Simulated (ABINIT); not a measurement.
SrBi2O6:

```
CELL_PARAMETERS angstrom
5.54060 0.00000 0.00000
-2.77030 4.79830 0.00000
0.00000 0.00000 5.34000
ATOMIC_POSITIONS crystal
Bi 0.66667 0.33333 0.50000
Bi 0.33333 0.66667 0.50000
Sr 0.00000 0.00000 0.00000
O 0.62780 0.62780 0.72360
O 0.37220 0.00000 0.72360
O 0.00000 0.37220 0.72360
O 0.37220 0.37220 0.27640
O 0.00000 0.62780 0.27640
O 0.62780 0.00000 0.27640
```

Base run:

```yaml
Program: ABINIT 10.8.3 (patched build)
Functional: PBE
Potentials_or_basis: JTH PAW PBE v2.0
Cutoff: 626 eV
k_mesh: 6 × 6 × 5
Occupations: fermi-dirac, width 0.05 eV
Spin: no spin polarisation
```

Its results: band gap on the k mesh 1.42 eV, indirect (least direct gap 1.65 eV); pressure 5.0 GPa; largest force 0.158 eV/Å.

Problem. The run is repeated on the same cell with these changes: functional from PBE to PBEsol. What comes out?

Solution. Band gap on the k mesh 1.36 eV, indirect (least direct gap 1.60 eV); pressure 1.0 GPa; largest force 0.100 eV/Å.

PBEsol binds more tightly than PBE, so the same cell stands under less pressure.

Caveats: spin-orbit coupling is left out, which as a rule narrows the gap of such compounds by several tenths of an eV; the PAW data sets were made with another functional, which shifts forces and pressure a little (some runs).

A k mesh can miss the band edges.

Wall times with 9 atoms in the input: PBE band structure, 11 min on one thread of AMD EPYC 9R45 (Zen 5); PBEsol band structure, 27 min on one thread of Arm Neoverse V2. Launch command: `abinit run.abi > log 2>&1`. The times give a sense of scale, and aren't a controlled comparison. The hosts were shared, so the times are rough.
